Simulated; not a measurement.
# NaTeH6O6F: what each run costs

Cell: 15 atoms, space group R3, a = 5.709 Å, b = 5.709 Å, c = 5.709 Å, α = 64.62°, β = 64.62°, γ = 64.62°.

All runs are DFT with the program on 1 thread of Arm Neoverse V1 (aarch64; 8 cores open to the job, memory cap 2.5 GiB, no GPU), a shared host.

**Question.** Rank the runs by wall time, shortest first.
A. single point, PBE, 420 eV, 4×4×4 k-points, smearing 0.02 eV
B. single point, r2SCAN, 500 eV, 4×4×4 k-points, smearing 0.02 eV
C. single point, PBE with spin–orbit coupling, 420 eV, 4×4×4 k-points, smearing 0.02 eV

**Answer.** A (20 s, 0.44 GiB), B (41 s, 0.78 GiB), C (2.1 min, 0.96 GiB).
